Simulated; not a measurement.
**TiRh3: properties at the relaxed cell**

The task here is to estimate one member of a computed series from the others.

Method: DFT PBE, scalar-relativistic, plane waves, PAW.

1 further run of the same task is left out (set aside as unsound or not needed).

### The structure to begin with

Symmetry: Pm-3m, No. 221, cubic system. Conventional cell: a = 3.848 Å, b = 3.848 Å, c = 3.848 Å, α = 90.00°, β = 90.00°, γ = 90.00°. Ti (site symmetry m-3m) is surrounded by 12 Rh at 2.72 Å. Rh (site symmetry 4/mmm) is surrounded by 4 Ti at 2.72 Å and 8 Rh at 2.72 Å.

Structure file:

```cif
data_structure
_symmetry_space_group_name_H-M 'P 1'
_symmetry_Int_Tables_number 1
_cell_length_a 3.8484
_cell_length_b 3.8484
_cell_length_c 3.8484
_cell_angle_alpha 90.000
_cell_angle_beta 90.000
_cell_angle_gamma 90.000
_cell_volume 57.00
loop_
_atom_site_label
_atom_site_type_symbol
_atom_site_fract_x
_atom_site_fract_y
_atom_site_fract_z
_atom_site_occupancy
Ti1 Ti 0.00000 0.00000 0.00000 1
Rh1 Rh 0.00000 0.50000 0.50000 1
Rh2 Rh 0.50000 0.00000 0.50000 1
Rh3 Rh 0.50000 0.50000 0.00000 1
```

It is the result of an earlier relaxation at this level (volume 14.25 Å³/atom; gap on the mesh: none (metal)).

Set-up of the first run:

input.yaml

```yaml
crystal:
  lattice:
    - [3.8484041401, 0.0, 0.0]
    - [0.0, 3.8484041401, 0.0]
    - [0.0, 0.0, 3.8484041401]
  atoms:
    - { symbol: Ti, position: [0.0, 0.0, 0.0] }
    - { symbol: Rh, position: [0.0, 0.5, 0.5] }
    - { symbol: Rh, position: [0.5, 0.0, 0.5] }
    - { symbol: Rh, position: [0.5, 0.5, 0.0] }
basis:
  ecutwfc: 420
kpoints:
  mp_grid: { grid: [12, 12, 12] }
  band_path:
    path:
      - [[0.0, 0.0, 0.0], [0.0, 0.5, 0.0], [0.5, 0.5, 0.0], [0.0, 0.0, 0.0], [0.5, 0.5, 0.5], [0.0, 0.5, 0.0]]
      - [[0.5, 0.5, 0.5], [0.5, 0.5, 0.0]]
    npoints: 14
hamiltonian:
  xc: pbe
scf:
  occupations: { method: gaussian, width: 0.1 }
  n_extra_bands: 10
output:
  forces: true
  stress: true
  eigenvalues: true
  populations: true
  dos: { projected: true, de: 0.02, nscf_kmesh: { grid: [18, 18, 18] } }
  bader: true
  write_density: true
  write_potential: true
  elf: true
  volumetric_format: npy
```

Launch:

```
dft run input.yaml --threads 1 --pin off --max-ram 2560MiB --backend cpu --events-out ev --progress --plain --runs-dir out
```

Steps of the session up to this table: Static run: bands, density of states and charges; The cell as listed, for comparison; The cell scaled to 0.97 of its volume; Point at V/V0 = 1.03; The cell scaled to 0.94 of its volume; Point at V/V0 = 1.06; The cell scaled to 0.91 of its volume; Point at V/V0 = 1.10; The cell scaled to 0.88 of its volume.

One table of the session follows, with a row left open; its other results are not shown here.

It belongs to the step «Equation of state». 

| volume (Å³/atom) | energy above the lowest point (meV/atom) | pressure (GPa) |
| --- | --- | --- |
| 12.539 | 188.2 | 39.97 |
| 12.967 | ? | ? |
| 13.394 | 41.3 | 16.54 |
| 13.821 | 9.7 | 7.55 |
| 14.249 | 0.0 | 0.00 |
| 14.676 | 8.8 | -6.34 |
| 15.104 | 33.2 | -11.66 |
| 15.674 | 85.5 | -17.41 |

Estimate the missing values for volume (Å³/atom) = 12.967.

Worked estimate for «energy above the lowest point (meV/atom)». A straight line through the neighbours (12.539, 188.2) and (13.394, 41.3) gives 188.2 + (41.3 − 188.2) × (12.967 − 12.539) / (13.394 − 12.539) = 114.7; a parabola fitted to 3 rows on both sides gives 100.7.

As computed: energy above the lowest point (meV/atom): 99.2; pressure (GPa): 27.24. In «energy above the lowest point (meV/atom)» the line misses by +15.5 and the parabola by +1.5.

Wall times with 4 atoms in the input, where recorded: PBE single point (9 runs), 3.5 to 27 s each; PBE cell relaxation, 25 s. They ran on one thread (processor not recorded). Each time covers all that its run computed. The program was a development build.
